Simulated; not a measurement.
# Nb2N: a line through a two-coordinate scan, part 2 of 2

How does the energy of Nb2N (P-3m1, No. 164; 3 atoms in the cell) vary with equal normal strain along x and y, at amplitude of mode 6 (261 cm⁻¹) = 0.06 Å?

DFT PBE, scalar-relativistic, plane waves, PAW. Earlier steps stand in the parts before.

### 9 Variant: ecutrho_ratio 12, mp_grid.shift [0.5, 0.5, 0.5]

Input file input.yaml:

```yaml
crystal:
  lattice:
    - [3.1826614042, 0.0, 0.0]
    - [-1.5913307021, 2.7562656277, 0.0]
    - [0.0, 0.0, 4.8455179369]
  atoms:
    - { symbol: Nb, position: [0.6666666667, 0.3333333333, 0.2657746782] }
    - { symbol: Nb, position: [0.3333333333, 0.6666666667, 0.7342253218] }
    - { symbol: "N", position: [0.0, 0.0, 0.5] }
basis:
  ecutwfc: 520.0
  ecutrho_ratio: 12
kpoints:
  mp_grid: { grid: [15, 15, 8], shift: [0.5, 0.5, 0.5] }
hamiltonian:
  xc: pbe
  pseudopotentials: { kind: paw, paw: { folder: soft_1 } }
scf:
  occupations: { method: gaussian, width: 0.15 }
output:
  forces: true
  eigenvalues: true
  stress: true
```

The run is started by

```console
$ dft run input.yaml --threads 2 --pin off --max-ram 4096MiB --backend cpu --events-out ev --progress --plain --runs-dir out
```

Output:

```text
Warning: crystal.symmetry: narrowed to the stabiliser of the k-point mesh — unitary ops 12 → 4; excluded 8 operations that carry a point of the 15×15×8 mesh (shift [0.5, 0.5, 0.5]) off the mesh (the run samples exactly the mesh kpoints.mp_grid names, as under crystal.symmetry.detect: false, and its converged state has the mesh's symmetry, not the crystal's; ε∞, the Born charges and the force constants of a linear response (`dielectric:` by the response, `phonons.method: dfpt`) are averaged over those of the crystal's operations that the state keeps within a tolerance, where `mesh_tensors`, `unaveraged_element` or `gamma_mean_max_change_ev_ang2` stands beside them; a row that `dielectric.field_direction` solves alone is averaged likewise, with nothing beside; a Γ-centred mesh of equal divisions is mapped onto itself by every operation and keeps the whole group, as does a half-shifted one under kpoints.further_shifts: images)
Warning: RAYON_NUM_THREADS=2 ignored (pool sized by the plan → 2); use --threads N
Engine: dft, aarch64-unknown-linux-gnu
Pseudopotentials: kind: paw
Pseudopotential: Nb, paw, valence charge 13, recommended cutoff 420 eV (normal), <dir>
Pseudopotential: N, paw, valence charge 5, recommended cutoff 420 eV (normal), <dir>
Functional definition: PBE
  parameter kappa = 0.804
  parameter beta = 0.06672455060314922
  exchange = pbe_x(kappa = kappa, mu = beta*pi^2/3)
  correlation = pbe_c(beta = beta)
Crystal: 3 atoms, lattice volume = 42.506 Å³
Basis set: ecut = 520 eV, 1129 PW (Γ), exchange–correlation on 90×90×128 points (8 copies of the dense FFT grid, shifted against one another)
Bands: 20, of which v1, the nominal top of the filled ones, is band 16 counted from 1 (15 counted from 0)
Symmetry: 4 space group operations
k-points: 480 of 1800
Non-local potential: Nb, projectors of the file, l = 0: 3, l = 1: 2, l = 2: 2, l = 3: 1
Non-local potential: N, projectors of the file, l = 0: 2, l = 1: 2, l = 2: 1
PAW form: soft (Blöchl's): semilocal exchange-correlation on the pseudo side does not see the compensation charge
PAW one-centre angular grid: Nb, 590 points (default); XC on 64 Gauss nodes
PAW one-centre angular grid: N, 110 points (default); XC on 64 Gauss nodes
Initial density: superposition of atomic densities (chi_scale 0.1, normalization cell, long waves kept (reshape's long-wave potential 0.05 eV rms))
Initial wavefunctions: pseudopotential atomic-orbital guess
Functional: x = pbe(κ = 0.804, μ = 0.2195149727645171), c = pbe(β = 0.06672455060314922)
SCF iter   1: F=—  HF=-9492.079503 eV  |F-HF|=—  |Δ(HF+E_count)|=         —  Δρ=7.58e-2  dr2=3.57e0  ethr=3.10e-3  ⟨swp⟩=5.0  Hψ=39793  notcnv=0
preconditioner: auto → none  [metal: Δε(μ)=0.005 eV  Ē_g=7.959 eV  σ=0.150 eV  W_gap=0.02  n_scr=8 (ndim 8)  ℏωp=22.1 eV  f_vac=0.000  D(μ)=1.07/eV (n_scr^D=2)  sad-step TF]
SCF iter   2: F=—  HF=-9491.370595 eV  |F-HF|=—  |Δ(HF+E_count)|=   7.09e-1  Δρ=4.47e-2  dr2=1.23e0  ethr=3.10e-3  ⟨swp⟩=2.8  Hψ=20444  notcnv=0  defer=97
SCF iter   3: F=—  HF=-9491.042881 eV  |F-HF|=—  |Δ(HF+E_count)|=   3.28e-1  Δρ=9.75e-3  dr2=1.21e-1  ethr=3.10e-3  ⟨swp⟩=3.3  Hψ=19049  notcnv=0  defer=97
SCF iter   4: F=—  HF=-9491.018037 eV  |F-HF|=—  |Δ(HF+E_count)|=   2.48e-2  Δρ=3.34e-3  dr2=1.19e-2  ethr=3.90e-4  ⟨swp⟩=2.0  Hψ=17119  notcnv=0  defer=105
SCF iter   5: F=—  HF=-9491.015797 eV  |F-HF|=—  |Δ(HF+E_count)|=   2.24e-3  Δρ=8.44e-4  dr2=2.53e-4  ethr=3.83e-5  ⟨swp⟩=2.1  Hψ=13352  notcnv=0  defer=105
SCF iter   6: F=—  HF=-9491.015837 eV  |F-HF|=—  |Δ(HF+E_count)|=   4.03e-5  Δρ=1.71e-4  dr2=5.73e-6  ethr=8.16e-7  ⟨swp⟩=2.0  Hψ=12872  notcnv=0  defer=105
SCF iter   7: F=—  HF=-9491.015842 eV  |F-HF|=—  |Δ(HF+E_count)|=   5.20e-6  Δρ=2.68e-5  dr2=9.68e-8  ethr=3.23e-10  ⟨swp⟩=5.2  Hψ=52029  notcnv=0
SCF iter   8: F=-9491.015842 eV  HF=-9491.015842 eV  |F-HF|=5.95e-10  |Δ(HF+E_count)|=   9.51e-8  Δρ=2.71e-6  dr2=1.16e-9  ethr=3.12e-10  ⟨swp⟩=2.1  Hψ=32615  notcnv=0
SCF 1 converged in 8 iterations: F = -9491.015842 eV  dr2 = 1.16e-9
SCF converged after 8 iterations
Free energy (F): -9491.015842 eV
Harris-Foulkes:  -9491.015842 eV  (|F-HF|=5.95e-10)
Internal energy: -9491.004536 eV  (E = F + TS)
E sigma→0 (E₀):  -9491.010189 eV
Entropy (-TS):   -0.011306 eV (-3.769 meV/atom)
Fermi energy:    17.548396 eV
--- Per-component energies (eV) ---
  E_band       = -137.736270
  E_kinetic    = 873.260434
  E_local      = -1583.666132  (includes V_loc(G=0)·N_el)
  E_nonlocal   = 221.792476
  E_hartree    = 540.844212
  E_xc         = -391.080001
  E_vxc        = -476.983282  (∫ρ·V_xc dr)
  E_paw        = -6291.202890  (= ΣΔE_a)
  E_vpaw       = -253.828509  (= ΣTr[D̂ρ^β])
  E_aug_tail   = 0.000001  (compensation charges beyond the density's cutoff)
  E_ewald      = -2860.952636
  E_smearing   = -0.011306  (= −TS)
  E_closure    = -0.000000  (closes the sum)
  Σ components = -9491.015842   (vs F -9491.015842, Δ=0.00e0)
--- Forces (eV/Å), atoms counted from 1 ---
  atom   1  Nb     0.00128382    -0.00074122    -1.06380523
  atom   2  Nb    -0.00128382     0.00074122     1.06380523
  atom   3  N     -0.00000000     0.00000000     0.00000000
  max |Σ_I F_I| component: 3.94e-31 eV/Å
--- Stress (GPa, compression-positive) ---
       -2.061693       0.017388       0.004038
        0.017388      -2.041615      -0.002332
        0.004038      -0.002332      -1.943887
  P = ⅓ Tr σ = -2.0157 GPa (-20.157 kbar)
--- Band table (eV; the first three rows and the last of 480) ---
  k-point 0: bands = ["-37.9511", "-37.7702", "-14.5321", "-13.8051", "-13.7939", "-13.6463", "-13.6289", "-13.4381", "1.2987", "10.2530", "11.2964", "11.4163", "14.4865", "16.7013", "16.9518", "17.3659", "17.6364", "17.8671", "18.9910", "19.3046"]
  k-point 1: bands = ["-37.9416", "-37.7801", "-14.4726", "-13.7960", "-13.7843", "-13.6596", "-13.6385", "-13.5028", "1.3301", "10.1997", "11.2860", "11.3892", "14.6913", "16.5315", "16.8034", "17.0779", "17.9617", "18.1624", "19.1040", "19.6236"]
  k-point 2: bands = ["-37.9257", "-37.7964", "-14.3699", "-13.7852", "-13.7684", "-13.6861", "-13.6551", "-13.6023", "1.3747", "10.1286", "11.2696", "11.3488", "15.0541", "16.3892", "16.5951", "16.7145", "18.4038", "18.6585", "19.4075", "19.8712"]
  k-point 479: bands = ["-37.8144", "-37.7813", "-14.5610", "-14.4169", "-13.9380", "-13.7468", "-13.7420", "-13.6409", "1.5893", "10.3453", "11.6849", "11.8203", "14.5733", "16.1029", "16.4091", "18.5813", "18.6253", "19.6026", "19.9558", "20.6841"]
```

Run time: 30 s. Hardware: 2 threads of Arm Neoverse N1, shared host; peak memory 0.77 GiB.

| run | ending | energy change | pressure (GPa) | gap (eV) | force (eV/Å) | cycles | time |
| --- | --- | --- | --- | --- | --- | --- | --- |
| step 8 | converged | 0 | -2.0 | 0.00 | 1.07 | 8 | 16 s |
| variant | converged | 0.0 meV/atom | -2.0 | 0.00 | 1.06 | 8 | 30 s |

Changing the numerical grids and k-point mesh leaves the energy as it was (0.0 meV/atom).

### 10 The run at (0.06 Å, 2.67 %)

Input file input.yaml:

```yaml
crystal:
  lattice:
    - [3.224749298, 0.0, 0.0]
    - [-1.612374649, 2.7927148129, 0.0]
    - [0.0, 0.0, 4.8455179369]
  atoms:
    - { symbol: Nb, position: [0.6666666667, 0.3333333333, 0.2657746782] }
    - { symbol: Nb, position: [0.3333333333, 0.6666666667, 0.7342253218] }
    - { symbol: "N", position: [0.0, 0.0, 0.5] }
basis:
  ecutwfc: 520.0
kpoints:
  mp_grid: { grid: [15, 15, 8] }
hamiltonian:
  xc: pbe
  pseudopotentials: { kind: paw, paw: { folder: soft_1 } }
scf:
  occupations: { method: gaussian, width: 0.15 }
output:
  forces: true
  stress: true
  eigenvalues: true
```

The run is started by

```console
$ dft run input.yaml --threads 2 --pin off --max-ram 4096MiB --backend cpu --events-out ev --progress --plain --runs-dir out
```

Output, shortened:

```text
Warning: RAYON_NUM_THREADS=2 ignored (pool sized by the plan → 2); use --threads N
[...]
Pseudopotentials: kind: paw
Pseudopotential: Nb, paw, valence charge 13, recommended cutoff 420 eV (normal), <dir>
Pseudopotential: N, paw, valence charge 5, recommended cutoff 420 eV (normal), <dir>
Functional definition: PBE
[...]
Crystal: 3 atoms, lattice volume = 43.638 Å³
Basis set: ecut = 520 eV, 1141 PW (Γ), exchange–correlation on 48×48×80 points (8 copies of the dense FFT grid, shifted against one another)
Bands: 20, of which v1, the nominal top of the filled ones, is band 16 counted from 1 (15 counted from 0)
Symmetry: 12 space group operations
Space group: P-3m1 (ITA 164), of the structure as read, at distance tolerance 3.5e-5 Å
k-points: 192 of 1800
[...]
SCF iter   1: F=—  HF=-9492.042105 eV  |F-HF|=—  |Δ(HF+E_count)|=         —  Δρ=7.44e-2  dr2=3.57e0  ethr=3.10e-3  ⟨swp⟩=5.0  Hψ=15711  notcnv=0
[...]
SCF iter   8: F=-9490.976614 eV  HF=-9490.976614 eV  |F-HF|=8.55e-10  |Δ(HF+E_count)|=   1.09e-7  Δρ=2.93e-6  dr2=1.24e-9  ethr=3.23e-10  ⟨swp⟩=6.0  Hψ=15912  notcnv=0
[...]
SCF converged after 8 iterations
Free energy (F): -9490.976614 eV
[...]
E sigma→0 (E₀):  -9490.971298 eV
Entropy (-TS):   -0.010633 eV (-3.544 meV/atom)
Fermi energy:    17.025633 eV
[...]
--- Forces (eV/Å), atoms counted from 1 ---
  atom   1  Nb    -0.00000000     0.00000000    -0.71950707
  atom   2  Nb     0.00000000    -0.00000000     0.71950707
  atom   3  N     -0.00000000     0.00000000     0.00000000
[...]
--- Stress (GPa, compression-positive) ---
       -8.970114       0.000000       0.000000
        0.000000      -8.970114       0.000000
        0.000000       0.000000      -6.252128
  P = ⅓ Tr σ = -8.0641 GPa (-80.641 kbar)
--- Band table (eV; the first three rows and the last of 192) ---
  k-point 0: bands = ["-38.5137", "-38.3406", "-15.0472", "-14.3712", "-14.3712", "-14.2147", "-14.2147", "-14.0028", "0.8746", "9.8628", "11.0138", "11.0138", "13.8093", "16.4171", "16.4171", "17.1169", "17.2933", "17.2933", "17.9840", "18.5930"]
[...]
```

Run time: 11 s. Hardware: 2 threads of Arm Neoverse N1, shared host; peak memory 0.44 GiB.

Energy on the map's scale: 111 meV.

### 11 The run at (0.06 Å, 4.00 %)

input.yaml: that of step 10 with these lines changed.

```diff
@@ -2,4 +2,4 @@
   lattice:
-    - [3.224749298, 0.0, 0.0]
-    - [-1.612374649, 2.7927148129, 0.0]
+    - [3.2665231031, 0.0, 0.0]
+    - [-1.6332615515, 2.8288919893, 0.0]
     - [0.0, 0.0, 4.8455179369]
@@ -22 +22,5 @@
   eigenvalues: true
+  write_density: true
+  write_potential: true
+  elf: true
+  volumetric_format: npy
```

The run is started by

```console
$ dft run input.yaml --threads 2 --pin off --max-ram 4096MiB --backend cpu --events-out ev --progress --plain --runs-dir out
```

Output, shortened:

```text
Warning: RAYON_NUM_THREADS=2 ignored (pool sized by the plan → 2); use --threads N
[...]
Pseudopotentials: kind: paw
Pseudopotential: Nb, paw, valence charge 13, recommended cutoff 420 eV (normal), <dir>
Pseudopotential: N, paw, valence charge 5, recommended cutoff 420 eV (normal), <dir>
Functional definition: PBE
[...]
Crystal: 3 atoms, lattice volume = 44.776 Å³
Basis set: ecut = 520 eV, 1183 PW (Γ), exchange–correlation on 50×50×80 points (8 copies of the dense FFT grid, shifted against one another)
Bands: 20, of which v1, the nominal top of the filled ones, is band 16 counted from 1 (15 counted from 0)
Symmetry: 12 space group operations
Space group: P-3m1 (ITA 164), of the structure as read, at distance tolerance 3.6e-5 Å
k-points: 192 of 1800
[...]
SCF iter   1: F=—  HF=-9491.958249 eV  |F-HF|=—  |Δ(HF+E_count)|=         —  Δρ=7.31e-2  dr2=3.58e0  ethr=3.10e-3  ⟨swp⟩=5.0  Hψ=15417  notcnv=0
[...]
SCF iter   8: F=-9490.890657 eV  HF=-9490.890657 eV  |F-HF|=1.16e-9  |Δ(HF+E_count)|=   1.32e-7  Δρ=3.22e-6  dr2=1.45e-9  ethr=3.23e-10  ⟨swp⟩=9.2  Hψ=24859  notcnv=0
[...]
SCF converged after 8 iterations
Free energy (F): -9490.890657 eV
[...]
E sigma→0 (E₀):  -9490.885415 eV
Entropy (-TS):   -0.010484 eV (-3.495 meV/atom)
Fermi energy:    16.506423 eV
[...]
--- Forces (eV/Å), atoms counted from 1 ---
  atom   1  Nb     0.00000000     0.00000000    -0.41245513
  atom   2  Nb    -0.00000000    -0.00000000     0.41245513
  atom   3  N      0.00000000     0.00000000     0.00000000
[...]
--- Stress (GPa, compression-positive) ---
      -15.096048      -0.000000      -0.000000
       -0.000000     -15.096048      -0.000000
       -0.000000      -0.000000      -9.686587
  P = ⅓ Tr σ = -13.2929 GPa (-132.929 kbar)
--- Band table (eV; the first three rows and the last of 192) ---
  k-point 0: bands = ["-39.0508", "-38.8898", "-15.5294", "-14.9317", "-14.9317", "-14.7773", "-14.7773", "-14.5580", "0.4998", "9.5530", "10.6411", "10.6411", "13.3230", "15.9066", "15.9066", "16.7383", "16.7626", "16.7626", "17.4595", "18.0560"]
[...]
```

Wall time 14 s (2 threads of Arm Neoverse N1, shared host); peak memory 0.45 GiB.

Density in a lattice plane of the grid's cell (edges 3.27 and 4.85 Å, at 0.000 of the third edge), which holds N.

Ten even steps from ' ' (0.11 e/Å³) to '@' (3.42 e/Å³):
```
                                
                                
                                
              ......            
            ..........          
..          ..........          
::::....      ......      ....::
**++==::..              ..::==++
@@@@**--....          ....--**@@
@@@@%%==::..          ..::==%%@@
@@@@**--....          ....--**@@
**++==::..              ..::==++
::::....      ......      ....::
..          ..........          
            ..........          
              ......            
                                
                                
                                
                                
```
Columns run along the first of these edges and rows up along the second, over one cell in 16 and 20 even steps from the bottom left corner. Atoms in the plane (fractional): N at (0.00, 0.50).

ELF in the same plane.

Ten even steps from ' ' (0.05) to '@' (0.80):
```
==========--------------========
--------::::::......::::::------
::::::..........::..........::::
::::........::::--::::........::
==--::......::--==--::......::--
####++--....::------::....--++##
@@@@%%**--....::::::....--**%%@@
@@@@@@@@**::..........::**@@@@@@
--++%%@@%%==::::..::::==%%@@%%++
  ::##@@%%++--::::::--++%%@@##::
--++%%@@%%==::::..::::==%%@@%%++
@@@@@@@@**::..........::**@@@@@@
@@@@%%**--....::::::....--**%%@@
####++--....::------::....--++##
==--::......::--==--::......::--
::::........::::--::::........::
::::::..........::..........::::
--------::::::......::::::------
==========--------------========
================================
```
Columns run along the first of these edges and rows up along the second, over one cell in 16 and 20 even steps from the bottom left corner. Atoms in the plane (fractional): N at (0.00, 0.50).

Both are smooth fields of the valence electrons: close to the nuclei they are not physical.

The highest ELF values outside the cores: 0.80 in the shell around N, 0.7 Å from N; 0.71 between the atoms, 1.9 Å from Nb.

That is 197 meV from the zero.

### 12 What came out

What follows sums up all 2 parts.

```
equal normal strain along x and y (%)  step  energy (meV)  slope (meV per %)  pressure (GPa)  largest force on an atom (eV/Å)
                                −4.00     3           498               −184            31.9                             2.79
                                −2.67     5           291               −127            21.7                             2.29
                                −1.33     6           155                −76            12.7                             1.85
                                 0.00     7            85                −31             4.9                             1.44
                                 1.33     8            72                 10            −2.0                             1.07
                                 2.67    10           111                 48            −8.1                             0.72
                                 4.00    11           197                 81           −13.3                             0.41
```

Energies count from the relaxed high-symmetry cell. Slopes come from the forces (and the stress, where the cell changes), not from differences of energies.

| run | outcome |
| --- | --- |
| step 4, run with pseudopotentials.kind nc, pseudopotentials.accuracy standard, accuracy high, ecutwfc left out, folder left out (against step 3) | converged; the pressure goes from 31.9 to 32.3 GPa; the largest force goes from 2.78 to 2.84 eV/Å |
| step 9, run with ecutrho_ratio 12, mp_grid.shift [0.5, 0.5, 0.5] (against step 8) | 0.0 meV/atom |

What this shows: The lowest point computed on the line is at 1.33 %, 72 meV from the zero. Energies and slopes round the minimum, fitted together, put the minimum at 0.981 %, with a curvature of about 30 meV per %². The highest point computed, at −4.00 %, lies 426 meV above the lowest. This is one cut through a surface in two coordinates; the map's lowest point lies off it. With the other coordinates free, the energies away from the reference would be the same or lower. The final runs have no spin polarisation, so a magnetic state may lie lower.
